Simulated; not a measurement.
A calculation with the program of ZrS (native input, structure typed inline):

Contents of input.yaml:

```yaml
crystal:
  lattice:
    - [3.7123106, 0.0, 0.0]
    - [1.8561553, 3.2149552863, 0.0]
    - [1.8561553, 1.0716517621, 3.0310889122]
  atoms:
    - { symbol: Zr, position: [0.036314, 0.903664, 0.053391] }
    - { symbol: S, position: [0.494816, 0.45841, 0.487128] }
hamiltonian:
  xc: pbesol
  pseudopotentials: { kind: paw_fr }
magnetization:
  noncollinear: true
  spin_orbit: true
kpoints:
  mp_grid: { grid: [7, 7, 7] }
  band_path:
    path:
      - [[0.0, 0.0, 0.0], [0.5, 0.0, 0.5], [0.5, 0.25, 0.75], [0.375, 0.375, 0.75], [0.0, 0.0, 0.0], [0.5, 0.5, 0.5], [0.625, 0.25, 0.625], [0.5, 0.25, 0.75], [0.5, 0.5, 0.5], [0.375, 0.375, 0.75]]
      - [[0.625, 0.25, 0.625], [0.5, 0.0, 0.5]]
    npoints: 14
scf:
  occupations: { method: fermi_dirac, width: 0.05 }
  n_extra_bands: 6
output:
  forces: true
  stress: true
  eigenvalues: true
  fatbands: false
  write_density: true
  write_potential: true
  elf: true
  volumetric_format: npy
```

Potentials or basis: built-in PAW.

Run with:

```bash
$ dft run input.yaml --threads 2 --pin off --max-ram 5120MiB --backend cpu --events-out ev --progress --plain --runs-dir out
```

The cell isn't the ideal one: atoms moved at random, drawn with an rms of 0.15 Å.

Task: Write the same calculation in another form: ASE script, structure from a P1 CIF.

Result: As run:

The input run.py:

```python
import json

import ase.io
import numpy as np

import dft as az

atoms = ase.io.read("ZrS.cif")
atoms.info.pop("occupancy", None)

calculation = (
    az.Crystal.from_ase(atoms)
    .calculation()
    .kpoints(7, 7, 7)
    .functional("pbesol")
    .pseudopotentials(kind="paw_fr")
    .spin("noncollinear", soc=True)
    .scf(extra_bands=6)
    .occupations(method="fermi_dirac", width=0.05)
    .band_structure(path=(((0.0, 0.0, 0.0), (0.5, 0.0, 0.5), (0.5, 0.25, 0.75), (0.375, 0.375, 0.75), (0.0, 0.0,
        0.0), (0.5, 0.5, 0.5), (0.625, 0.25, 0.625), (0.5, 0.25, 0.75), (0.5, 0.5, 0.5), (0.375, 0.375, 0.75)),
        ((0.625, 0.25, 0.625), (0.5, 0.0, 0.5))), intervals=14)
    .density()
    .potential()
    .output_files(volumetric_format="npy")
    .electron_localization_function()
    .forces()
    .stress()
    .band_table(publish=True)
)
outcome = calculation.run(threads=2, events_out="events.jsonl")

report = outcome.report
for line in open("events.jsonl"):
    event = json.loads(line)
    if event["event"] == "scf_iter":
        d = event["data"]
        print(f"SCF {d['iter']:3d}  HF = {d['harris_foulkes_ev']:.6f} eV  dr2 = {d['dr2_ev']:.2e} eV")
    elif event["event"] in ("relax_step", "md_step"):
        d = event["data"]
        print(f"{event['event']} {d['step']:3d}  E = {d['lagrangian_ev']:.6f} eV")
np.set_printoptions(precision=5, suppress=True, linewidth=110)
print("converged:", report["converged"], "after", report["n_iterations"], "iterations")
print(f"free energy {report['free_energy_ev']:.6f} eV, Fermi level {report['fermi_energy_ev']:.4f} eV")
for key in ("band_edges_ev", "magnetization_mub", "site_moments_mub", "site_moments_nc_mub", "forces_ev_ang",
                "stress_gpa", "kpoints_frac", "eigenvalues_ev"):
    if report.get(key) is not None:
        print(key, np.array(report[key]), sep="\n")
```

ZrS.cif

```cif
data_ZrS
_cell_length_a 3.71231060
_cell_length_b 3.71231060
_cell_length_c 3.71231060
_cell_angle_alpha 60.00000000
_cell_angle_beta 60.00000000
_cell_angle_gamma 60.00000000
_space_group_name_H-M_alt 'P1'
_space_group_name_Hall 'P 1'
_space_group_IT_number 1
loop_
_space_group_symop_operation_xyz
'x,y,z'
loop_
_atom_site_label
_atom_site_type_symbol
_atom_site_symmetry_multiplicity
_atom_site_Wyckoff_symbol
_atom_site_fract_x
_atom_site_fract_y
_atom_site_fract_z
_atom_site_occupancy
Zr1 Zr 1 a 0.0363140000 -0.0963360000 0.0533910000 1
S1 S 1 a 0.4948160000 0.4584100000 0.4871280000 1
```

Potentials or basis: built-in PAW.

Command:

```sh
$ python run.py
```

Both were run:

|  | native input, structure typed inline | ASE script, structure from a P1 CIF |
| --- | --- | --- |
| Pressure | -1.3 GPa | -1.3 GPa |
| Largest force | 2.091 eV/Å | 2.091 eV/Å |
| Band gap on the k mesh | none (metal or under the smearing width) | none (metal or under the smearing width) |

Keys that steer only the numerical path or the files written may differ.

Run times: two timed runs behind this (PBEsol band structure with spin-orbit coupling; inputs of 2 atoms) needed 32 s of wall time each, on 2 threads of Arm Neoverse V1. The hosts were shared with other jobs. The program was a development build.
